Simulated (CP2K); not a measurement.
Crystal: CoO.

```
Co O
1.0
     3.16379    0.00000    0.00000
     1.54099    2.76314    0.00000
     1.54099    0.90503    2.61072
Co O
1 1
Direct
  0.99898 0.99898 0.99898
  0.75102 0.75102 0.75102
```

Measurements of this composition are mostly on another form, of space group No. 225.

Program: CP2K 2026.2. Alike in all runs: task single point; spin collinear, ferromagnetic start; cell as given; k mesh 10 × 10 × 10.

Question: Order these runs on this cell by their pressure, lowest first.
A. level RPBE; potentials or basis POTENTIAL_UZH Co GTH-PBE-q17, O GTH-PBE-q6; TZVP-MOLOPT-PBE-GTH basis; smearing gaussian 0.1 eV; NGRIDS 5
B. level PBE; potentials or basis POTENTIAL_UZH Co GTH-PBE-q17, O GTH-PBE-q6; TZVP-MOLOPT-PBE-GTH basis; smearing gaussian 0.05 eV; NGRIDS 5
C. level LDA; potentials or basis GTH_POTENTIALS Co GTH-PADE-q17, O GTH-PADE-q6; TZVP-MOLOPT-PBE-GTH basis; smearing gaussian 0.1 eV; NGRIDS 4

Answer: C (-13.1 GPa), B (3.1 GPa), A (8.2 GPa).

Caveats: the basis of atomic orbitals isn't converged, which shifts pressures, moduli and gaps; a cell with one magnetic atom can't hold antiferromagnetic order, which such compounds often take; the potentials were made for another functional, which shifts forces and pressure (some runs).

Wall-clock times with 2 atoms in the input: PBE single point, 4.1 min; RPBE single point, 5.3 min; LDA single point, 11 min. They ran on one thread of Arm Neoverse V1. Launch command: `OMP_NUM_THREADS=1 cp2k.psmp -i coo_scf.inp -o coo_scf.out`. This isn't a like-for-like benchmark. The hosts were shared with other jobs.
